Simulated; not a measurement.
NiS:

```
Ni S
1.0
     3.42500    0.00000    0.00000
    -1.71250    2.96614    0.00000
     0.00000    0.00000    5.34000
Ni S
2 2
Direct
  0.00000 0.00000 0.50000
  0.00000 0.00000 0.00000
  0.66667 0.33333 0.75000
  0.33333 0.66667 0.25000
```

Base run:

| Quantity | Value |
| --- | --- |
| Program | unnamed code |
| Functional | PBEsol |
| Potentials or basis | built-in PAW |
| Cutoff | 420 eV (not typed: the program's choice for these potentials) |
| k mesh | 9 × 9 × 5 |
| Occupations | fermi-dirac, width 0.05 eV |
| Spin | collinear spin, ferromagnetic start |
| Starting moments | [1.0, 1.0, 0.0, 0.0] μB |
| Hubbard terms | Ni d U = 3 eV |

Its results: band gap on the k mesh 0.32 eV, indirect (least direct gap 0.61 eV); pressure -0.8 GPa; net moment 0.00 μB per cell; site moments Ni -1.06, +1.06; S +0.00 μB.

**Question.** The run is repeated on the same cell with these changes: hubbard terms from Ni d U = 3 eV to Ni d U = 1 eV. What comes out?

**Answer.** Band gap on the k mesh none (metal or under the smearing width); pressure -6.0 GPa; net moment 0.00 μB per cell; site moments Ni -0.66, +0.66; S +0.00 μB.

Caveats: the magnetic or orbital state may not be the lowest; the PAW data sets come from PBE, with cores solved anew for the run's functional, which leaves a small shift of forces and pressure; the starting moments weren't kept; the k mesh misses the band edges, so the gap on the mesh is wider than the one along the path (some runs).

Time and hardware: of two timed runs behind this (PBEsol+U band structure; inputs of 4 atoms), the shorter took 60 s of wall time and the longer 1.7 min, on 2 threads of Arm Neoverse V1. Launch command: `dft run input.yaml --threads 2 --pin off --max-ram 5632MiB --backend cpu --events-out ev --progress --plain --runs-dir out`. The hosts were shared, so the times are rough. The program was a development build.
